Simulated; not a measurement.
The system is TePd.

```
CELL_PARAMETERS angstrom
4.15210 0.00000 0.00000
-2.07605 3.59582 0.00000
0.00000 0.00000 5.67190
ATOMIC_POSITIONS crystal
Te 0.66667 0.33333 0.75000
Te 0.33333 0.66667 0.25000
Pd 0.00000 0.00000 0.50000
Pd 0.00000 0.00000 0.00000
```

Base run:

| Quantity | Value |
| --- | --- |
| Program | unnamed code |
| Functional | PBEsol |
| Potentials or basis | built-in PAW |
| Cutoff | 420 eV |
| Density cutoff | 1680 eV |
| k mesh | 7 × 7 × 5 |
| Occupations | fermi-dirac, width 0.05 eV |
| Spin | no spin polarisation |
| Hubbard terms | Pd d U = 8 eV |

Its results: band gap on the k mesh none (metal or under the smearing width); pressure 0.0 GPa.

Problem. The run is repeated on the same cell with these changes: hubbard terms from Pd d U = 8 eV to none; hubbard projectors from ortho-atomic (the default) to none. What comes out?

Solution. Band gap on the k mesh none (metal or under the smearing width); pressure -0.7 GPa.

Caveats: the PAW data sets come from PBE, with cores solved anew for the run's functional, which leaves a small shift of forces and pressure; U without spin polarisation on a metal has little footing (some runs); the U is typed as a test and isn't derived for this compound (some runs).

Not every run made on this cell is shown here.

Time and hardware: of two timed runs behind this (inputs of 4 atoms), the shorter took 11 s of wall time and the longer 15 s, on 2 threads of AMD EPYC 7R43 (Zen 3) or Arm Neoverse V1. Among them: PBEsol band structure, 15 s. The hosts were shared with other jobs. The program was a development build.
